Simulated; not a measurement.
# A table of calculated ¹⁷O parameters

Level of theory: DFT, PBE, plane waves and PAW, scalar-relativistic, 420 eV cutoff. Q = -25.58 mb (Pyykkö 2018), I = 5/2. The cells come from the COD and the Materials Project (computed, not necessarily observed phases), with the atoms relaxed (PBE, cell held). Calculated pressures reach 5 GPa in size in them. Spin–orbit coupling is left out, which moves gradients at and beside heavy atoms (Ir, Pb) by some per cent and at some sites by far more. At most two sites a crystal are listed; metals, magnetic cells and gradients under 0.03 × 10²¹ V/m² (0.12 where the gap is under 1 eV) that symmetry doesn't force to zero are left out, and those under about 0.1 are uncertain even in sign.

```json
{"crystal": "CO2", "space group": "Cmce", "first shell of O": "1 C at 1.17 Å", "C_Q (MHz)": "-4.43", "η": "0.03"}
{"crystal": "Ir2Pb2O7", "space group": "Fd-3m", "first shell of O": "2 Ir at 1.99 Å, angle 132°; also 2 Pb at 2.53 Å", "C_Q (MHz)": "-3.90", "η": "0.72"}
{"crystal": "P2O3", "space group": "P2_1/m", "first shell of O": "2 P at 1.67–1.68 Å, angle 126°", "C_Q (MHz)": "-7.14", "η": "0.52"}
{"crystal": "P2O3", "space group": "P2_1/m", "first shell of O": "2 P at 1.66 Å, angle 127°", "C_Q (MHz)": "-7.26", "η": "0.49"}
{"crystal": "SnO2", "space group": "Pnnm", "first shell of O": "3 Sn at 2.09 Å", "C_Q (MHz)": "?", "η": "?"}
{"crystal": "Ir2Pb2O7", "space group": "Fd-3m", "first shell of O": "4 Pb at 2.23 Å", "C_Q (MHz)": "0", "η": "–"}
{"crystal": "PbO", "space group": "P4/nmm", "first shell of O": "4 Pb at 2.32 Å", "C_Q (MHz)": "?", "η": "?"}
{"crystal": "SnO", "space group": "P4/nmm", "first shell of O": "4 Sn at 2.24 Å", "C_Q (MHz)": "-0.296", "η": "0.00"}
```

Task: Estimate the withheld values.

Result: SnO2 (3 Sn at 2.09 Å): C_Q = 6.96 MHz, η = 0.13; PbO (4 Pb at 2.32 Å): C_Q = -0.131 MHz, η = 0.00.

By the number of first neighbours, |C_Q| spans 3.9 to 7.3 MHz with 2, 0 to 0.30 MHz with 4.

In Ir2Pb2O7, SnO, SnO2 small gradients can still move by 0.1 × 10²¹ V/m² or more with the k-mesh.

Run times: 6 timed runs behind this (inputs of 4 to 22 atoms) took 20 s to 1.7 min of wall time each (median 41 s), on 1 to 4 threads of Arm Neoverse N1 or Arm Neoverse V1. Launch command of the longest: `dft run input.yaml --threads 1 --pin off --max-ram 3072MiB --backend cpu --events-out ev --progress --plain --runs-dir out`. The hosts were shared, and the program was a development build.
